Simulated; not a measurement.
The system is GdMg.

```xyz
2
Lattice="3.8240 0.0000 0.0000 0.0000 3.8240 0.0000 0.0000 0.0000 3.8240" Properties=species:S:1:pos:R:3 pbc="T T T"
Gd    0.0000    0.0000    0.0000
Mg    1.9120    1.9120    1.9120
```

Base run:

| Item | Value |
| --- | --- |
| Program | unnamed code |
| Functional | PBE |
| Potentials or basis | built-in PAW |
| Cutoff | 420 eV (not typed: the program's choice for these potentials) |
| k mesh | 6 × 6 × 6 |
| Occupations | fermi-dirac, width 0.05 eV |
| Spin | collinear spin, ferromagnetic start |
| Starting moments | [7.0, 0.0] μB |
| Fixed moment | 7 μB |

Its results: pressure 0.5 GPa; site moments Gd +6.97; Mg -0.04 μB.

Question: The run is repeated on the same cell with these changes: fixed moment from 7 μB to 5.2 μB; moments at the start from [7.0, 0.0] to [5.2, 0.0]. What comes out?

Answer: Pressure 2.0 GPa; site moments Gd +6.29; Mg -0.29 μB.

Caveats: the total moment is fixed, so each spin has its own Fermi level; the thresholds are loose for stress.

Timing: of two timed runs behind this (PBE single point; inputs of 2 atoms), the shorter took 4.8 s of wall time and the longer 5.3 s, on 2 threads of Arm Neoverse N1. The hosts were shared with other jobs. The program was a development build.
